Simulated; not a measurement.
**CuO at several levels of theory**

One geometry, relaxed with PBE, and single points on it; plane waves with PAW potentials, scalar-relativistic unless the row names spin-orbit coupling. Collinear spin, which adds to the cost, in PBE+U; no spin polarisation in PBE, PBEsol. +U rows take U_eff Cu 4.00 eV on the d shells. Meshes are on the primitive cell of 4 atoms. Gaps are the least over mesh and band path; pressure is positive in compression. Smearing is Gaussian, 0.10 eV.

```
Cu O
1.0
     2.08142   -2.08242    0.16296
     2.08142    2.08242    0.16296
    -0.40353    0.00000    5.13527
Cu O
2 2
Direct
  0.00000 0.50000 0.00000
  0.50000 0.00000 0.50000
  0.50008 0.49992 0.25000
  0.49992 0.50008 0.75000
```

| level | cutoff (eV) | k mesh | gap (eV) | pressure (GPa) | largest moment (μB) | rough cost with bands (core-min) |
| --- | --- | --- | --- | --- | --- | --- |
| PBE | 420 | 14×14×8 | 0 | 0.0 | 0.00 | 2.4 |

Q: What do PBE+U, PBEsol give on the same cell?

A:
| level | cutoff (eV) | k mesh | gap (eV) | pressure (GPa) | largest moment (μB) | rough cost with bands (core-min) |
| --- | --- | --- | --- | --- | --- | --- |
| PBE+U | 420 | 14×14×8 | 0 | 2.4 | 0.58 | 7 |
| PBEsol | 420 | 14×14×8 | 0 | -7.3 | 0.00 | 2.4 |

The state reached may not be the lowest one. Spin polarisation was left out for CuO (a zero moment there is imposed), and a magnetic state may lie lower.

This form isn't the usual stable structure of the compound.